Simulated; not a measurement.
# Ti2AlN: how settings move the results

An exercise on one series of results from a longer session: the logs are not shown, and one member is left open.

Program: an electronic-structure code. Level of theory: DFT PBE, scalar-relativistic, plane waves, PAW for the base; runs at other levels say so in their headings and inputs. These are calculated values, not measurements.

### Starting point

The structure is hexagonal, space group P6_3/mmc (No. 194). Conventional cell: a = 2.980 Å, b = 2.980 Å, c = 13.624 Å, α = 90.00°, β = 90.00°, γ = 120.00°. Ti (site symmetry 3m) has 3 N at 2.08 Å in its first shell of neighbours. Al (site symmetry -6m2) is surrounded by 6 Ti at 2.82 Å and 6 Al at 2.98 Å. Around N (site symmetry -3m) lie 6 Ti at 2.08 Å.

Coordinates:

```cif
data_structure
_symmetry_space_group_name_H-M 'P6_3/mmc'
_symmetry_Int_Tables_number 194
_cell_length_a 2.9800
_cell_length_b 2.9800
_cell_length_c 13.6244
_cell_angle_alpha 90.000
_cell_angle_beta 90.000
_cell_angle_gamma 120.000
_cell_volume 104.78
loop_
_atom_site_label
_atom_site_type_symbol
_atom_site_symmetry_multiplicity
_atom_site_Wyckoff_symbol
_atom_site_fract_x
_atom_site_fract_y
_atom_site_fract_z
_atom_site_occupancy
Ti1 Ti 4 f 0.33333 0.66667 0.08584 1
Al1 Al 2 d 0.33333 0.66667 0.75000 1
N1 N 2 a 0.00000 0.00000 0.00000 1
```

Source of the structure: the Materials Project (structure only). It is taken as it stands there.

Set-up of the first run:

input.yaml reads:

```yaml
crystal:
  lattice:
    - [2.9800311064, 0.0, 0.0]
    - [-1.4900155532, 2.5807826422, 0.0]
    - [0.0, 0.0, 13.62440329]
  atoms:
    - { symbol: Ti, position: [0.33333333, 0.66666667, 0.08584332], spin: 1.0 }
    - { symbol: Ti, position: [0.66666667, 0.33333333, 0.58584332], spin: 1.0 }
    - { symbol: Ti, position: [0.66666667, 0.33333333, 0.91415668], spin: 1.0 }
    - { symbol: Ti, position: [0.33333333, 0.66666667, 0.41415668], spin: 1.0 }
    - { symbol: Al, position: [0.33333333, 0.66666667, 0.75] }
    - { symbol: Al, position: [0.66666667, 0.33333333, 0.25] }
    - { symbol: "N", position: [0.0, 0.0, 0.0] }
    - { symbol: "N", position: [0.0, 0.0, 0.5] }
basis:
  ecutwfc: 420
kpoints:
  mp_grid: { grid: [6, 6, 2] }
hamiltonian:
  xc: pbe
scf:
  occupations: { method: gaussian, width: 0.1 }
output:
  forces: true
  stress: true
  eigenvalues: true
  populations: true
magnetization:
  spin_polarized: true
```

On the command line:

```bash
dft run input.yaml --threads 2 --pin off --max-ram 5120MiB --backend cpu --events-out ev --progress --plain --runs-dir out
```

Among the steps run: Quick check of gap, pressure and forces; The base run; Relaxing with functional LDA; Relaxing with functional PBEsol; Relaxing with functional PBE; Relaxing with functional r2SCAN.

One of the session's tables, all rows but one given; the rest of the session is left out.

| functional | a (Å) | c (Å) | volume (Å³/atom) |
| --- | --- | --- | --- |
| LDA | 2.941 | 13.411 | 12.56 |
| PBEsol | 2.964 | 13.539 | 12.88 |
| PBE | 2.993 | 13.646 | 13.24 |
| r2SCAN | ? | ? | ? |

Q: Estimate the row for r2SCAN from the others.

**Answer.** a (Å): 2.977; c (Å): 13.623; volume (Å³/atom): 13.07. In the column «a (Å)» it lies between PBEsol (2.964) and PBE (2.993).

Limits of these values: Warnings in the runs' records: seeded moment not kept.

Wall-clock times with 8 atoms in the input, where recorded: PBE single point (2 runs), 14 to 17 s each; PBEsol cell relaxation, 79 s; PBE cell relaxation, 80 s; LDA cell relaxation, 1.8 min; r2SCAN cell relaxation, 2.2 min. They ran on 2 threads of Intel Xeon at 2.5 GHz (Skylake/Cascade Lake). Each time covers all that its run computed. The hosts were shared with other jobs. The program was a development build.
